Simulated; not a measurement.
Write the native input for the program that does the following.

| Property | Result |
| --- | --- |
| Task | single point |
| Functional | PBEsol |
| Potentials or basis | all-electron LAPW, scalar-relativistic |
| Cutoff | 161 eV (chosen from the basis error) |
| Basis error allowed | 0.001 eV/atom |
| k mesh | 7 × 7 × 7 |
| Occupations | gaussian, width 0.05 eV |
| Spin | no spin polarisation |

The system is TlS.

```xyz
2
Lattice="3.5956 0.0000 0.0000 0.0000 3.5956 0.0000 0.0000 0.0000 3.5956" Properties=species:S:1:pos:R:3 pbc="T T T"
Tl    1.7978    1.7978    1.7978
S     0.0000    0.0000    0.0000
```

The cell comes from a database or a generator and needn't be the stable form of this composition.

One way to write it, as run:

input.yaml

```yaml
crystal:
  lattice:
    - [3.595635, 0.0, 0.0]
    - [0.0, 3.595635, 0.0]
    - [0.0, 0.0, 3.595635]
  atoms:
    - { symbol: Tl, position: [0.5, 0.5, 0.5] }
    - { symbol: S, position: [0.0, 0.0, 0.0] }
kpoints:
  mp_grid: { grid: [7, 7, 7] }
scf:
  occupations: { method: gaussian, width: 0.05 }
hamiltonian:
  xc: pbesol
  pseudopotentials: { kind: all_electron, lapw: { basis_error: 0.001 } }
output:
  forces: true
  stress: true
  eigenvalues: true
```

Potentials or basis: all-electron LAPW, scalar-relativistic.

Launch:

```bash
$ dft run input.yaml --threads 1 --pin off --max-ram 3072MiB --backend cpu --events-out ev --progress --plain --runs-dir out
```

It gave:

```json
{
 "Pressure": "-3.5 GPa",
 "Band gap on the k mesh": "none (metal or under the smearing width)"
}
```

Wall time 5.2 s on 1 thread of Intel(R) Xeon(R) Processor @ 2.70GHz, on a shared host, peak memory 0.29 GiB.
